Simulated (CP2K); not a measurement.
TiRh under changes of volume

One of the cells (14.955 Å³/atom); the others are scaled copies at fixed shape and fractional positions:

```
CELL_PARAMETERS angstrom
2.98800 0.00000 0.00000
0.00000 2.98800 0.00000
0.00000 0.00000 3.35000
ATOMIC_POSITIONS crystal
Rh 0.00000 0.00000 0.00000
Ti 0.50000 0.50000 0.50000
```

| Property | Result |
| --- | --- |
| Program | CP2K 2026.2 |
| Functional | PBE |
| Potentials or basis | POTENTIAL_UZH Rh GTH-PBE-q17, Ti GTH-PBE-q12; TZVP-MOLOPT-PBE-GTH basis |
| Density cutoff | 6123 eV |
| k mesh | 9 × 9 × 8 |
| Occupations | fermi-dirac, width 0.05 eV |
| Spin | no spin polarisation |

```csv
volume (Å³/atom),energy over the lowest point (meV/atom),pressure (GPa)
14.057,43.82,15.2
14.356,20.40,10.1
14.656,6.11,5.4
14.955,0.00,1.3
15.254,1.24,-2.4
15.553,9.07,-5.8
15.852,?,?
```

Problem. What does the run at 15.852 Å³/atom give?

Solution. Energy over the lowest point 22.81 meV/atom; pressure -8.8 GPa.

Worked out: A Birch-Murnaghan fit of order 3 (a polynomial in V^(-2/3)) to the other rows has its minimum at 15.05 Å³/atom with B0 = V·E''(V) = 191 GPa and B' = 4.4 at fixed shape and positions, which overstates the stiffness. It gives 22.80 meV/atom at 15.852 Å³/atom, against the run's 22.81, and -dE/dV = -8.8 GPa, against -8.8.

Energies are extrapolated to zero smearing.

Caveats: the basis of atomic orbitals isn't converged, which shifts pressures, moduli and gaps.

Timing: 7 timed runs behind this (PBE single point; inputs of 2 atoms) took 3.4 to 4.1 min of wall time each (median 3.8 min), on one thread of Arm Neoverse N1. Launch command: `OMP_NUM_THREADS=1 cp2k.psmp -i tirh_eos.inp -o tirh_eos.out`. The hosts were shared, so the times are rough.
